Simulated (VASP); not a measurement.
# Fe (Fmmm) in VASP: reference runs

How does Fe come out in PBE? The cell is run as given and disturbed, and energy against volume gives the equilibrium volume and stiffness.

Everything below comes from runs of VASP 6.6.1. Logs are shortened: lines on timing, memory, paths and dates and some standing lists are left out, and cuts for length are marked.

## Step 1: The structure

The structure is orthorhombic, space group Fmmm (No. 69). The conventional cell has a = 2.997 Å, b = 3.883 Å, c = 3.930 Å, α = 90.00°, β = 90.00°, γ = 90.00°. Around Fe (site symmetry mmm) lie 12 Fe at 2.45 to 2.76 Å.

## Step 2: Single point, PBE, collinear spin, ferromagnetic start

INCAR

```
PREC = Accurate ; ENCUT = 520
EDIFF = 1E-7 ; ISMEAR = -1
SIGMA = 0.05 ; LREAL = F
LASPH = T ; NELM = 100
ALGO = Normal ; ISIF = 2
LWAVE = F ; LCHARG = F
ISPIN = 2 ; MAGMOM = 3
LORBIT = 11 ; LMAXMIX = 4
GGA = PE ; NBANDS = 14
```

KPOINTS

```
regular mesh
0
Gamma
  13 13 13
```

POSCAR

```
Fe
1.0
    0.0000000000      1.9417396906      1.9651051623
    1.4984397099      0.0000000000      1.9651051623
    1.4984397099      1.9417396906      0.0000000000
Fe
1
Direct
    0.0000000000      0.0000000000      0.0000000000
```

Potentials or basis: VASP PAW PBE potentials, release 64 (Fe).

Launch:

```console
$ cat potpaw_PBE.64/Fe/POTCAR > POTCAR
$ mpirun -np 1 vasp_std > vasp.out
```

OUTCAR:

```text
PREC = Accurate
   ENCUT = 520
   EDIFF = 1E-7
   ISMEAR = -1
   LREAL = F
   LASPH = T
   NELM = 100
   ISIF = 2
   ISPIN = 2
   LORBIT = 11
   GGA = PE

 ion  position               nearest neighbor table
   1  0.000  0.000  0.000-

  LATTYP: Found a face centered orthorhombic cell.
 ALAT       =     2.9968794198
 B/A-ratio  =     1.2958410524
 C/A-ratio  =     1.3114342535

  Lattice vectors:

 A1 = (   0.0000000000,   1.9417396906,   1.9651051623)
 A2 = (   1.4984397099,   0.0000000000,   1.9651051623)
 A3 = (   1.4984397099,   1.9417396906,   0.0000000000)

Analysis of symmetry for initial positions (statically):
=====================================================================
 Subroutine PRICEL returns:
 Original cell was already a primitive cell.

 Routine SETGRP: Setting up the symmetry group for a
 face centered orthorhombic supercell.

 Subroutine GETGRP returns: Found  8 space group operations
 (whereof  8 operations were pure point group operations)
 out of a pool of  8 trial point group operations.

The static configuration has the point symmetry D_2h.

Analysis of symmetry for dynamics (positions and initial velocities):
=====================================================================
 Subroutine PRICEL returns:
 Original cell was already a primitive cell.

 Routine SETGRP: Setting up the symmetry group for a
 face centered orthorhombic supercell.

 Subroutine GETGRP returns: Found  8 space group operations
 (whereof  8 operations were pure point group operations)
 out of a pool of  8 trial point group operations.

The dynamic configuration has the point symmetry D_2h.

Analysis of structural, dynamic, and magnetic symmetry:
=====================================================================
 Subroutine PRICEL returns:
[... 1551 lines left out ...]
     12      38.7766      0.00000
     13      46.2383      0.00000
     14      48.4543      0.00000

 [... further k-points ...]

------------------------ aborting loop because EDIFF is reached ----------------------------------------

 total charge

# of ion       s       p       d       tot
------------------------------------------
    1        0.485   0.535   6.237   7.256

 magnetization (x)

# of ion       s       p       d       tot
------------------------------------------
    1       -0.015  -0.055   2.264   2.194

    CHARGE:  cpu time      0.0000: real time      0.2904
    FORLOC:  cpu time      0.0000: real time      0.0015
    FORNL :  cpu time      0.0000: real time      0.6850
    STRESS:  cpu time      0.0000: real time      1.5635
    FORCOR:  cpu time      0.0000: real time      0.0753
    FORHAR:  cpu time      0.0000: real time      0.0085
    MIXING:  cpu time      0.0000: real time      0.0051
    OFIELD:  cpu time      0.0000: real time      0.0001

  FORCE on cell =-STRESS in cart. coord.  units (eV):
  Direction    XX          YY          ZZ          XY          YZ          ZX
  --------------------------------------------------------------------------------------
  -------------------------------------------------------------------------------------
  Total       -0.4381267      0.1607238      0.0611134      0.0000000      0.0000000      0.0000000
  in kB      -61.3852762     22.5187694      8.5625006      0.0000000      0.0000000      0.0000000
  external PRESSURE =     -10.1013354 kB  Pullay stress =       0.0000000 kB

 VOLUME and BASIS-vectors are now :
 -----------------------------------------------------------------------------
  energy-cutoff  :      520.00
  volume of cell :       11.44
      direct lattice vectors                 reciprocal lattice vectors
     0.000000000  1.941739691  1.965105162    -0.333680426  0.257501045  0.254439309
     1.498439710  0.000000000  1.965105162     0.333680426 -0.257501045  0.254439309
     1.498439710  1.941739691  0.000000000     0.333680426  0.257501045 -0.254439309

  length of vectors
     2.762605894  2.471226388  2.452687218     0.492329947  0.492329947  0.492329947

 FORCES acting on ions
    electron-ion (+dipol)            ewald-force                    non-local-force                 convergence-correction
 -----------------------------------------------------------------------------------------------
   -.435E-14 -.428E-14 -.275E-14   0.124E-14 -.710E-16 0.314E-15   -.129E-25 -.258E-25 0.258E-25   0.120E-13 -.672E-15 0.205E-14
 -----------------------------------------------------------------------------------------------
   -.435E-14 -.428E-14 -.275E-14   0.124E-14 -.710E-16 0.314E-15   -.129E-25 -.258E-25 0.258E-25   0.120E-13 -.672E-15 0.205E-14

 POSITION                                       TOTAL-FORCE (eV/Angst)
 -----------------------------------------------------------------------------------
      0.00000      0.00000      0.00000         0.000000      0.000000      0.000000
 -----------------------------------------------------------------------------------
    total drift:                                0.000000     -0.000000     -0.000000

--------------------------------------------------------------------------------------------------------

  FREE ENERGIE OF THE ION-ELECTRON SYSTEM (eV)
  ---------------------------------------------------
  free  energy   TOTEN  =        -8.2259810508 eV

  energy  without entropy=       -8.2165230361  energy(sigma->0) =       -8.22125204

--------------------------------------------------------------------------------------------------------

    POTLOK:  cpu time      0.0000: real time      0.6723

--------------------------------------------------------------------------------------------------------

     LOOP+:  cpu time      0.0000: real time     90.7156
    4ORBIT:  cpu time      0.0000: real time      0.0000

 total charge

# of ion       s       p       d       tot
------------------------------------------
    1        0.485   0.535   6.237   7.256

 magnetization (x)

# of ion       s       p       d       tot
------------------------------------------
    1       -0.015  -0.055   2.264   2.194

 total amount of memory used by VASP MPI-rank0   108771. kBytes
=======================================================================

   base                                    :      30000. kBytes
   nonl-proj                               :      16650. kBytes
   fftplans                                :       2232. kBytes
   grid                                    :       5308. kBytes
   one-center                              :         31. kBytes
   wavefun                                 :      54550. kBytes

 General timing and accounting informations for this job:
 ========================================================
```

OSZICAR:

```text
N       E                     dE             d eps       ncg     rms          rms(c)
DAV:   1     0.217181005766E+02    0.21718E+02   -0.38133E+03 21048   0.698E+02
DAV:   2    -0.820448702294E+01   -0.29923E+02   -0.27404E+02 21056   0.128E+02
DAV:   3    -0.911116083083E+01   -0.90667E+00   -0.90024E+00 23204   0.231E+01
DAV:   4    -0.911414149071E+01   -0.29807E-02   -0.29804E-02 22310   0.120E+00
DAV:   5    -0.911415549162E+01   -0.14001E-04   -0.14001E-04 23378   0.844E-02    0.114E+01
DAV:   6    -0.830856230599E+01    0.80559E+00   -0.10106E+01 24392   0.367E+01    0.553E+00
DAV:   7    -0.824018527375E+01    0.68377E-01   -0.62736E-01 23744   0.883E+00    0.326E+00
DAV:   8    -0.823282795370E+01    0.73573E-02   -0.70069E-03 22920   0.495E-01    0.138E+00
DAV:   9    -0.822605281142E+01    0.67751E-02   -0.75695E-03 25976   0.436E-01    0.302E-01
DAV:  10    -0.822594602606E+01    0.10679E-03   -0.58821E-04 23456   0.295E-01    0.796E-02
DAV:  11    -0.822598233146E+01   -0.36305E-04   -0.18896E-04 22956   0.109E-01    0.394E-02
DAV:  12    -0.822598116634E+01    0.11651E-05   -0.50317E-06 22160   0.224E-02    0.160E-02
DAV:  13    -0.822598211759E+01   -0.95125E-06   -0.12355E-06 19602   0.962E-03    0.914E-03
DAV:  14    -0.822598095924E+01    0.11584E-05   -0.47370E-07 22266   0.660E-03    0.331E-03
DAV:  15    -0.822598105078E+01   -0.91547E-07   -0.66529E-08 10486   0.237E-03
   1 F= -.82259811E+01 E0= -.82212520E+01  d E =-.945801E-02  mag=     2.1957
```

stdout:

```text
POSCAR found type information on POSCAR Fe
 POSCAR found :  1 types and       1 ions
 scaLAPACK will be used
 LDA part: xc-table for (Slater+PW92), standard interpolation
 POSCAR, INCAR and KPOINTS ok, starting setup
 FFT: planning ... GRIDC
 FFT: planning ... GRID_SOFT
 FFT: planning ... GRID
 WAVECAR not read
 entering main loop
```

Wall time 93 s (1 thread of Intel Xeon Platinum 8375C at 2.90GHz (Ice Lake), shared host); peak memory 0.19 GiB.

Results:

- Free energy: -8.2260 eV
- Pressure: -1.0 GPa
- Band gap on the k mesh: none (metal or under the smearing width)
- Net moment: 2.20 μB per cell
- Site moments: Fe +2.19 μB
- Valence electrons inside the program's atomic spheres: Fe 7.26

Stress tensor (GPa, compression positive):
```
-6.14  0.00  0.00
 0.00  2.25  0.00
 0.00  0.00  0.86
```

## Step 3: Single point, PBE, collinear spin, ferromagnetic start (cell strained at random at fixed volume)

INCAR

```
ALGO = Normal
EDIFF = 1E-7
ENCUT = 520
GGA = PE
ISIF = 2
ISMEAR = -1
ISPIN = 2
LASPH = T
LCHARG = F
LMAXMIX = 4
LORBIT = 11
LREAL = F
LWAVE = F
MAGMOM = 3
NBANDS = 14
NELM = 100
PREC = Accurate
SIGMA = 0.05
```

KPOINTS

```
k-points
0
Gamma
  13 13 13
```

POSCAR

```
Fe
1.0
    0.0226590000      1.9506370000      1.9837110000
    1.5405890000      0.0377440000      1.9636940000
    1.5343760000      1.9255840000      0.0420320000
Fe
1
Direct
    0.0014630000     -0.0106580000      0.0032310000
```

Potentials or basis: VASP PAW PBE potentials, release 64 (Fe).

Launch:

```console
$ cat potpaw_PBE.64/Fe/POTCAR > POTCAR
$ mpirun -np 1 vasp_std > vasp.out
```

OUTCAR:

```text
EDIFF = 1E-7
   ENCUT = 520
   GGA = PE
   ISIF = 2
   ISMEAR = -1
   ISPIN = 2
   LASPH = T
   LORBIT = 11
   LREAL = F
   NELM = 100
   PREC = Accurate

 ion  position               nearest neighbor table
   1  0.001  0.989  0.003-

  Warning from LATTYP: Got some problem with cell dimensions!
  Tried to take original basis but could not verify dimensions!
  LATTYP: Found a triclinic cell.
 ALAT       =     2.4420630202
 B/A-ratio  =     1.2499316148
 C/A-ratio  =     1.1030993072
 COS(alpha) =     0.0045375333
 COS(beta)  =     0.5445297271
 COS(gamma) =     0.6182394928

  Lattice vectors:

 A1 = (   1.5179300000,  -1.9128930000,  -0.0200170000)
 A2 = (   3.0523060000,   0.0126910000,   0.0220150000)
 A3 = (   0.0062130000,  -1.8878400000,   1.9216620000)

Analysis of symmetry for initial positions (statically):
=====================================================================
 Subroutine PRICEL returns:
 Original cell was already a primitive cell.

 Routine SETGRP: Setting up the symmetry group for a
 triclinic supercell.

 Subroutine GETGRP returns: Found  2 space group operations
 (whereof  1 operations were pure point group operations)
 out of a pool of  2 trial point group operations.

The static configuration has the point symmetry C_1 .
 The point group associated with its full space group is S_2 .

Analysis of symmetry for dynamics (positions and initial velocities):
=====================================================================
 Subroutine PRICEL returns:
 Original cell was already a primitive cell.

 Routine SETGRP: Setting up the symmetry group for a
 triclinic supercell.

 Subroutine GETGRP returns: Found  2 space group operations
 (whereof  1 operations were pure point group operations)
 out of a pool of  2 trial point group operations.

The dynamic configuration has the point symmetry C_1 .
 The point group associated with its full space group is S_2 .

Analysis of structural, dynamic, and magnetic symmetry:
=====================================================================
 Subroutine PRICEL returns:
 Original cell was already a primitive cell.

 Routine SETGRP: Setting up the symmetry group for a
 triclinic supercell.

 Subroutine GETGRP returns: Found  2 space group operations
 (whereof  1 operations were pure point group operations)
 out of a pool of  2 trial point group operations.

The overall configuration has the point symmetry C_1 .
 The point group associated with its full space group is S_2 .

 Subroutine INISYM returns: Found  2 space group operations
 (whereof  1 operations are pure point group operations),
 and found     1 'primitive' translations

----------------------------------------------------------------------------------------

                                     Primitive cell

  volume of cell :      11.4353

[... 840 lines left out ...]
      6       7.2879      0.00000
      7      17.2871      0.00000
      8      19.2146      0.00000
      9      25.5850      0.00000
     10      30.3871      0.00000
     11      36.8400      0.00000
     12      40.4322      0.00000
     13      42.8904      0.00000
     14      46.4634      0.00000

 [... further k-points ...]

 spin component 2

 k-point     1 :       0.0000    0.0000    0.0000
  band No.  band energies     occupation
      1      -2.4635      1.00000
      2       5.0502      1.00000
      3       5.3839      0.99975
      4       5.9939      0.01953
      5       6.9284      0.00000
      6       7.7667      0.00000
      7      28.9869      0.00000
      8      30.7402      0.00000
      9      31.7830      0.00000
     10      35.4467      0.00000
     11      36.5570      0.00000
     12      37.1243      0.00000
     13      37.1284      0.00000
     14      38.1752      0.00000
[... 651 lines left out ...]
      3       4.6975      1.00000
      4       7.0286      0.00000
      5       7.8280      0.00000
      6       9.0782      0.00000
      7      18.0915      0.00000
      8      19.9435      0.00000
      9      26.1322      0.00000
     10      30.6435      0.00000
     11      37.0894      0.00000
     12      40.8524      0.00000
     13      43.3072      0.00000
     14      46.9909      0.00000

 [... further k-points ...]

------------------------ aborting loop because EDIFF is reached ----------------------------------------

 total charge

# of ion       s       p       d       tot
------------------------------------------
    1        0.486   0.535   6.236   7.257

 magnetization (x)

# of ion       s       p       d       tot
------------------------------------------
    1       -0.014  -0.053   2.288   2.221

    CHARGE:  cpu time      0.0000: real time      0.5648
    FORLOC:  cpu time      0.0000: real time      0.0009
    FORNL :  cpu time      0.0000: real time      1.1224
    STRESS:  cpu time      0.0000: real time      2.6621
    FORCOR:  cpu time      0.0000: real time      0.0554
    FORHAR:  cpu time      0.0000: real time      0.0057
    MIXING:  cpu time      0.0000: real time      0.0028
    OFIELD:  cpu time      0.0000: real time      0.0001

  FORCE on cell =-STRESS in cart. coord.  units (eV):
  Direction    XX          YY          ZZ          XY          YZ          ZX
  --------------------------------------------------------------------------------------
  -------------------------------------------------------------------------------------
  Total       -0.4663138      0.3073697      0.1489054     -0.0611099     -0.1887168     -0.0746031
  in kB      -65.3345199     43.0650959     20.8629150     -8.5620173    -26.4408260    -10.4525240
  external PRESSURE =      -0.4688363 kB  Pullay stress =       0.0000000 kB

 VOLUME and BASIS-vectors are now :
 -----------------------------------------------------------------------------
  energy-cutoff  :      520.00
  volume of cell :       11.44
      direct lattice vectors                 reciprocal lattice vectors
     0.022659000  1.950637000  1.983711000    -0.330527700  0.257824488  0.254355318
     1.540589000  0.037744000  1.963694000     0.326867242 -0.266089731  0.257919621
     1.534376000  1.925584000  0.042032000     0.328421032  0.263359742 -0.262720200

  length of vectors
     2.782194721  2.496183728  2.462508912     0.490325050  0.494134061  0.496226391

 FORCES acting on ions
    electron-ion (+dipol)            ewald-force                    non-local-force                 convergence-correction
 -----------------------------------------------------------------------------------------------
   0.771E-05 0.848E-05 -.653E-05   0.128E-14 0.433E-15 -.234E-15   -.339E-20 0.000E+00 -.424E-21   -.632E-09 -.916E-09 0.982E-09
 -----------------------------------------------------------------------------------------------
   0.771E-05 0.848E-05 -.653E-05   0.128E-14 0.433E-15 -.234E-15   -.339E-20 0.000E+00 -.424E-21   -.632E-09 -.916E-09 0.982E-09

 POSITION                                       TOTAL-FORCE (eV/Angst)
 -----------------------------------------------------------------------------------
      1.52916      0.04642      1.94580        -0.000000      0.000000      0.000000
 -----------------------------------------------------------------------------------
    total drift:                                0.000008      0.000008     -0.000007

--------------------------------------------------------------------------------------------------------

  FREE ENERGIE OF THE ION-ELECTRON SYSTEM (eV)
  ---------------------------------------------------
  free  energy   TOTEN  =        -8.2108689746 eV

  energy  without entropy=       -8.2023495094  energy(sigma->0) =       -8.20660924

--------------------------------------------------------------------------------------------------------

    POTLOK:  cpu time      0.0000: real time      0.1848

--------------------------------------------------------------------------------------------------------

     LOOP+:  cpu time      0.0000: real time    325.8378
    4ORBIT:  cpu time      0.0000: real time      0.0000

 total charge

# of ion       s       p       d       tot
------------------------------------------
    1        0.486   0.535   6.236   7.257

 magnetization (x)

# of ion       s       p       d       tot
------------------------------------------
    1       -0.014  -0.053   2.288   2.221

 total amount of memory used by VASP MPI-rank0   258073. kBytes
=======================================================================

   base                                    :      30000. kBytes
   nonl-proj                               :      51280. kBytes
   fftplans                                :       2480. kBytes
   grid                                    :       5898. kBytes
   one-center                              :         31. kBytes
   wavefun                                 :     168384. kBytes

 General timing and accounting informations for this job:
 ========================================================
```

OSZICAR:

```text
N       E                     dE             d eps       ncg     rms          rms(c)
DAV:   1     0.222600671236E+02    0.22260E+02   -0.38066E+03 67248   0.699E+02
DAV:   2    -0.815805965051E+01   -0.30418E+02   -0.27876E+02 67268   0.129E+02
DAV:   3    -0.909391584627E+01   -0.93586E+00   -0.92751E+00 75028   0.235E+01
DAV:   4    -0.909702295291E+01   -0.31071E-02   -0.31068E-02 70994   0.122E+00
DAV:   5    -0.909703778871E+01   -0.14836E-04   -0.14836E-04 75056   0.865E-02    0.114E+01
DAV:   6    -0.829201740028E+01    0.80502E+00   -0.10152E+01 78668   0.367E+01    0.552E+00
DAV:   7    -0.822370863676E+01    0.68309E-01   -0.63169E-01 75824   0.883E+00    0.325E+00
DAV:   8    -0.821763483812E+01    0.60738E-02   -0.72903E-03 73680   0.503E-01    0.142E+00
DAV:   9    -0.821070272384E+01    0.69321E-02   -0.80839E-03 83454   0.474E-01    0.322E-01
DAV:  10    -0.821083284760E+01   -0.13012E-03   -0.63626E-04 72466   0.247E-01    0.868E-02
DAV:  11    -0.821087024706E+01   -0.37399E-04   -0.23811E-04 74962   0.118E-01    0.367E-02
DAV:  12    -0.821086876521E+01    0.14818E-05   -0.46215E-06 71762   0.232E-02    0.138E-02
DAV:  13    -0.821087025092E+01   -0.14857E-05   -0.20676E-06 71068   0.983E-03    0.103E-02
DAV:  14    -0.821086906371E+01    0.11872E-05   -0.45680E-07 73718   0.581E-03    0.353E-03
DAV:  15    -0.821086897460E+01    0.89117E-07   -0.41410E-08 32620   0.189E-03
   1 F= -.82108690E+01 E0= -.82066092E+01  d E =-.851947E-02  mag=     2.2240
```

Wall time 5.5 min (1 thread of Intel Xeon Platinum 8375C at 2.90GHz (Ice Lake), shared host); peak memory 0.37 GiB.

Results:

| Quantity | Value |
| --- | --- |
| Free energy | -8.2109 eV |
| Pressure | 0.0 GPa |
| Band gap on the k mesh | none (metal or under the smearing width) |
| Net moment | 2.22 μB per cell |
| Site moments | Fe +2.22 μB |
| Valence electrons inside the program's atomic spheres | Fe 7.26 |

(Continued in part 2 of 2.)
